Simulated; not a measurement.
**CsSn₂Br₅: Electrostatic potentials at the Br nuclei**

Cell: a computed structure from the Materials Project (it need not be an observed phase), atoms as given.

```cif
data_CsSn2Br5
_symmetry_space_group_name_H-M 'I4/mcm'
_symmetry_Int_Tables_number 140
_cell_length_a 8.5529
_cell_length_b 8.5529
_cell_length_c 15.7716
_cell_angle_alpha 90.000
_cell_angle_beta 90.000
_cell_angle_gamma 90.000
loop_
_atom_site_label
_atom_site_type_symbol
_atom_site_symmetry_multiplicity
_atom_site_Wyckoff_symbol
_atom_site_fract_x
_atom_site_fract_y
_atom_site_fract_z
Cs Cs 4 a 0.0000 0.0000 0.2500
Sn Sn 8 h 0.6851 0.1851 0.0000
Br7 Br 16 l 0.3393 0.8393 0.6264
Br13 Br 4 c 0.0000 0.0000 0.5000
```

One atom of each set is listed; the run and its k-mesh use a cell of 16 atoms with edges of 9.94, 9.94, 9.94 Å.

All values are calculated (DFT, PBE, plane waves and PAW, scalar-relativistic, 420 eV cutoff, Γ-centred 5×5×5 k-points, Fermi–Dirac smearing 0.02 eV), not measured.

The potential at a nucleus is that of all electrons and the other nuclei. A higher potential binds the core electrons more strongly, so differences between sites of one element are the initial-state part of core-level shifts.

Question: Rank the Br sites by the potential at the nucleus, lowest first, and give each against the lowest.
A. Br13: 4 Sn at 3.12 Å
B. Br7: 1 Sn at 2.73 Å

Answer: B (0.00 V), A (0.37 V).

Run time: the run behind this (16 atoms in its input) took 50 s on one thread of Intel Xeon 6975P-C (Granite Rapids). The command was `dft run input.yaml --threads 1 --pin off --max-ram 2560MiB --backend cpu --events-out ev --progress --plain --runs-dir out`. The host was shared, and the program was a development build.
